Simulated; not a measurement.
SnS (started from an entry of an open crystallographic database), relaxed with r2SCAN+rVV10: 4 runs in a PAW code, each a calculation of independent-particle optics. It is orthorhombic, Cmcm (No. 63); a = 4.061 Å, b = 11.579 Å, c = 4.065 Å in the conventional setting, 23.89 Å³ an atom. Around Sn lie 5 S at 2.57–2.89 Å; around S lie 5 Sn at 2.57–2.89 Å. The values are computed, spin-unpolarised, and not measurements.

```
CELL_PARAMETERS angstrom
2.03032 -5.78955 0.00000
2.03032 5.78955 0.00000
0.00000 0.00000 4.06471
ATOMIC_POSITIONS crystal
Sn 0.87475 0.12525 0.25000
Sn 0.12525 0.87475 0.75000
S 0.65244 0.34756 0.25000
S 0.34756 0.65244 0.75000
```

On meshes this coarse, single peaks can be features of the mesh. No local fields, no excitons; the zone sum runs over the cells of the mesh, and ε∞ includes the bands left out of the spectrum. Up to four peaks are listed, those above 15 % of the tallest and inside the complete range; the four can differ from row to row. Rows marked drawn have settings drawn at random (some not listed).

```json
{"functional": "PBE", "k mesh": "6×6×6", "broadening (eV)": "0.1", "scissors (eV)": "0.00", "range (eV)": "0–12", "settings": "chosen", "direct gap on the mesh before scissors (eV)": "0.70", "ε∞ xx": "20.53", "ε∞ yy": "14.95", "ε∞ zz": "24.03", "complete up to (eV)": "12.0", "tallest peaks of mean ε₂ (eV)": "2.30 2.75 3.30 4.55"}
{"functional": "LDA", "k mesh": "6×6×6", "broadening (eV)": "0.1", "scissors (eV)": "0.00", "range (eV)": "0–12", "settings": "chosen", "direct gap on the mesh before scissors (eV)": "0.62", "ε∞ xx": "22.39", "ε∞ yy": "15.81", "ε∞ zz": "26.09", "complete up to (eV)": "12.0", "tallest peaks of mean ε₂ (eV)": "2.25 2.65 3.15 4.35"}
{"functional": "PBEsol", "k mesh": "4×4×4", "broadening (eV)": "0.4", "scissors (eV)": "2.50", "range (eV)": "2–10", "settings": "drawn", "direct gap on the mesh before scissors (eV)": "0.92", "ε∞ xx": "11.75", "ε∞ yy": "9.23", "ε∞ zz": "12.91", "complete up to (eV)": "10.0", "tallest peaks of mean ε₂ (eV)": "4.75"}
```

Task: Estimate from these rows what the further settings give.
```csv
functional,k mesh,broadening (eV),scissors (eV),range (eV),settings
PBE,6×6×6,0.1,0.43 (to HSE06),0–12,chosen
```

Result:

| functional | k mesh | broadening (eV) | scissors (eV) | range (eV) | settings | direct gap on the mesh before scissors (eV) | ε∞ xx | ε∞ yy | ε∞ zz | complete up to (eV) | tallest peaks of mean ε₂ (eV) |
| --- | --- | --- | --- | --- | --- | --- | --- | --- | --- | --- | --- |
| PBE | 6×6×6 | 0.1 | 0.43 (to HSE06) | 0–12 | chosen | 0.70 | 17.75 | 13.21 | 20.30 | 12.0 | 2.75 3.15 3.75 4.95 |

The fundamental gap is indirect (0.33 eV with PBE on 6×6×6); the table holds the direct one.

Spin-orbit coupling is left out, which matters wherever the heavy atoms make up the band edges.

Run times: 4 timed runs behind this (inputs of 4 atoms) took 1.8 to 2.7 min of wall time each, on 4 threads of Arm Neoverse N1. Launch command: `dft run input.yaml --threads 4 --pin off --max-ram 3686MiB --backend cpu --events-out ev --progress --plain --runs-dir out`. The hosts were shared, and the program was a development build.
